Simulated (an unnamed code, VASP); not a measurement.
**Two plane-wave programs on GaN**

INCAR

```
PREC = Accurate
ENCUT = 520
EDIFF = 1E-6
ISMEAR = 0
SIGMA = 0.05
LREAL = False
LASPH = True
NELM = 100
ALGO = Normal
ISIF = 2
LWAVE = False
LCHARG = False
GGA = PS
NBANDS = 16
```

The input KPOINTS:

```
Automatic mesh
0
Gamma
  14 14 14
```

The input POSCAR:

```
GaN
1.0
    0.0000000000      2.1352350000      2.1352350000
    2.1352350000      0.0000000000      2.1352350000
    2.1352350000      2.1352350000      0.0000000000
Ga N
1 1
Direct
    0.0000000000      0.0000000000      0.0000000000
    0.5351249394      0.5351249394      0.4648750606
```

Input for the unnamed code:

```yaml
crystal:
  lattice:
    - [0.0, 2.135235, 2.135235]
    - [2.135235, 0.0, 2.135235]
    - [2.135235, 2.135235, 0.0]
  atoms:
    - { symbol: Ga, position: [0.0, 0.0, 0.0] }
    - { symbol: "N", position: [0.5351249394, 0.5351249394, 0.4648750606] }
basis:
  ecutwfc: 420
kpoints:
  mp_grid: { grid: [14, 14, 14] }
hamiltonian:
  xc: pbesol
scf:
  occupations: { method: gaussian, width: 0.05 }
output:
  forces: true
  stress: true
  eigenvalues: true
```

Change from the starting cell: one atom moved.

Alike in both runs: task single point; functional PBEsol; k mesh 14 × 14 × 14; occupations gaussian, width 0.05 eV; no spin polarisation.

```csv
,VASP,unnamed code
version,VASP 6.6.1,unnamed code
potentials or method,"VASP PAW PBE potentials, release 64 (Ga_d, N)","scalar-relativistic, plane waves, PAW"
plane-wave cutoff (eV),520,420
valence electrons in the cell,18,18
```

The unnamed code gave:

| Item | Value |
| --- | --- |
| gap on the k mesh at the Fermi level (eV) | 0.35 |
| least direct gap on the mesh (eV) | 2.31 |
| pressure (GPa) | -5.2 |
| largest component of the traceless stress (GPa) | 6.32 |
| rms of the force components (eV/Å) | 0.237 |

**Question.** Estimate VASP's values.

**Answer.** gap on the k mesh at the Fermi level (eV): 0.34; least direct gap on the mesh (eV): 2.32; pressure (GPa): -4.8; largest component of the traceless stress (GPa): 6.23; rms of the force components (eV/Å): 0.232.

Atom by atom the forces differ by 0.005 eV/Å (rms over components). With one functional, cell and mesh, what is left measures potentials, basis and numerics.

Caveats: the PAW data sets were made with another functional, which shifts forces and pressure a little (VASP). A k mesh can miss the band edges.

Cost of the runs:

|  | unnamed code | VASP |
| --- | --- | --- |
| wall time | 2.5 s | not given |
| run on | 1 thread | 1 core |
| processor | not recorded | Intel Xeon Platinum 8259CL (Skylake/Cascade Lake) |
| launch command | `dft run input.yaml --threads 1 --pin off --max-ram 1331MiB --backend cpu --events-out ev --progress --plain --runs-dir out` | `mpirun -np 1 vasp_std > vasp.out` |

Each run was timed once on a host shared with other jobs, which can slow it. A time includes anything else that the run computed. The unnamed code was a development build. These times show the scale of the cost.
